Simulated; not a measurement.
A crystal relaxed with r2SCAN+rVV10 has space group Pnma (No. 62) and a = 8.625 Å, b = 4.087 Å, c = 10.235 Å.

| atom | site | x | y | z |
| --- | --- | --- | --- | --- |
| Sb | 4c | 0.1176 | 0.2500 | 0.8762 |
| Xx | 4c | 0.8458 | 0.2500 | 0.9549 |
| I | 4c | 0.5091 | 0.2500 | 0.1733 |

r2SCAN gives an indirect gap of 1.91 eV, from X–S (0.30 of the way from X) to Z–U (0.80 of the way from Z); the least direct gap is 2.04 eV at Z–U (0.80 of the way from Z). HSE06 gives an indirect gap of 2.28 eV, from X–S (0.30 of the way from X) to Z–U (0.80 of the way from Z); the least direct gap is 2.42 eV at U. PBE gives an indirect gap of 1.62 eV, from X–S (0.30 of the way from X) to Z–U (0.80 of the way from Z); the least direct gap is 1.75 eV at Z–U (0.70 of the way from Z). Meshes: r2SCAN 4×6×4, HSE06 2×4×2, PBE 4×6×4.

**Question.** Which element is Xx?
A. Se
B. S
C. Te
D. O

**Answer.** B. Xx is S: SbSI (started from an entry of an open crystallographic database). Sb is surrounded by 3 S at 2.48–2.69 Å and 2 I at 3.11 Å; S is surrounded by 3 Sb at 2.48–2.69 Å; I is surrounded by 2 Sb at 3.11 Å.

No spin polarisation and no zero-point or thermal motion.

No spin-orbit coupling is included; it can move band edges with weight on the heavy atoms by tenths of an eV.

Where an edge lies off the special points, it is a point of the mesh or the k point where a search put PBE's edge or least direct gap, reused for the other functionals, whose own edges may lie a little apart; PBE's own value is read along its path and can be a few hundredths of an eV high.

The meshes of the hybrids are coarse, so their gaps aren't converged to the digits shown.

Timing: 7 timed runs behind this (inputs of 12 atoms) took 20 s to 6.5 min of wall time each (median 79 s), on 4 threads of Arm Neoverse V2. Among them: PBE band structure, 39 s; r2SCAN single point, 41 s; r2SCAN+rVV10 relaxation, 3.2 min; HSE06 single point, 6.4 min. Launch command: `dft run input.yaml --threads 4 --pin off --max-ram 7372MiB --backend cpu --events-out ev --progress --plain --runs-dir out`. The times give a sense of scale, and aren't a controlled comparison. The hosts were shared with other jobs. The program was a development build.
